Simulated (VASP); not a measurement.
Input of a VASP 6.6.1 run:

INCAR

```
  ALGO = Fast
  EDIFF = 1E-7
  ENCUT = 520
  GGA = PE
  ISIF = 2
  ISMEAR = -1
  LASPH = True
  LCHARG = False
  LREAL = False
  LWAVE = False
  NBANDS = 60
  NELM = 100
  PREC = Accurate
  SIGMA = 0.02
```

Contents of KPOINTS:

```
k-points
0
Gamma
  4 4 6
```

Contents of POSCAR:

```
WO3
1.0
    7.2980000000      0.0000000000      0.0000000000
   -3.6490000000      6.3202533968      0.0000000000
    0.0000000000      0.0000000000      3.8990000000
W O
3 9
Direct
    0.5000000000      0.0000000000      0.0000000000
    0.5000000000      0.5000000000      0.0000000000
    0.0000000000      0.5000000000      0.0000000000
    0.5000000000      0.0000000000      0.5000000000
    0.5000000000      0.5000000000      0.5000000000
    0.0000000000      0.5000000000      0.5000000000
    0.2115666284      0.4231332567      0.0000000000
    0.7884333716      0.2115666284      0.0000000000
    0.5768667433      0.7884333716      0.0000000000
    0.7884333716      0.5768667433      0.0000000000
    0.2115666284      0.7884333716      0.0000000000
    0.4231332567      0.2115666284      0.0000000000
```

Potentials or basis: VASP PAW PBE potentials, release 64 (W_sv, O).

The run is started by

```sh
$ cat potpaw_PBE.64/W_sv/POTCAR potpaw_PBE.64/O/POTCAR > POTCAR
$ mpirun -np 1 vasp_std > vasp.out
```

(1) What does it give for the band gap on the k mesh?

(2) What does it give for the largest force?

## Answers

(1) 0.61 eV, indirect (least direct gap 1.50 eV).

(2) 0.079 eV/Å.

Caveat: spin-orbit coupling is left out, which moves the levels of the heavy elements.

Cost: the PBE single point behind this (12 atoms in its input) took 3.6 min on one MPI rank of Intel Xeon Platinum 8259CL (Skylake/Cascade Lake). The host was shared with other jobs, which can slow a run.
